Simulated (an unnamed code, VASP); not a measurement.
# One calculation of MgSe, two programs

```
CELL_PARAMETERS angstrom
2.69925 2.69925 0.00000
-2.69925 2.69925 0.00000
0.00000 0.00000 5.57587
ATOMIC_POSITIONS crystal
Mg 0.00000 0.00000 0.00000
Mg 0.50000 0.50000 0.50000
Se 0.50000 0.50000 0.00000
Se 0.00000 0.00000 0.50000
```

Change from the starting cell: biaxial strain in the a-b plane, c and atoms relaxed: -2.0 %.

Alike in both runs: functional PBE; k mesh 8 × 8 × 6; occupations gaussian, width 0.02 eV; no spin polarisation.

The unnamed code relaxed the structure, and its values are those at the end. VASP's run is a single point on that final structure, the one shown.

|  | VASP | unnamed code |
| --- | --- | --- |
| version | VASP 6.6.1 | unnamed code |
| potentials or method | VASP PAW PBE potentials, release 64 (Mg, Se) | scalar-relativistic, plane waves, PAW |
| plane-wave cutoff (eV) | 520 | 420 |
| valence electrons in the cell | 16 | 52 |

```csv
,VASP,unnamed code,unnamed code less VASP
gap on the k mesh at the Fermi level (eV),1.66,1.68,+0.023
least direct gap on the mesh (eV),1.81,1.83,+0.023
pressure (GPa),1.8,1.9,+0.12
```

The functional is the same, so the differences come from potentials, cutoffs and numerics. The two sets of potentials don't hold the same shells in valence.

A k mesh can miss the band edges.

Cost of the runs:

|  | unnamed code | VASP |
| --- | --- | --- |
| wall time | 42 s | not given |
| run on | 1 thread | 1 core |
| processor | Arm Neoverse N1 | Intel Xeon Platinum 8488C (Sapphire Rapids) |
| launch command | `dft run input.yaml --threads 1 --pin off --max-ram 1331MiB --backend cpu --events-out ev --progress --plain --runs-dir out` | `mpirun -np 1 vasp_std > vasp.out` |

Each run was timed once on a shared host, so it is rough. The unnamed code's time covers its whole relaxation, of 3 steps. The unnamed code was a development build. These times show the scale of the cost.
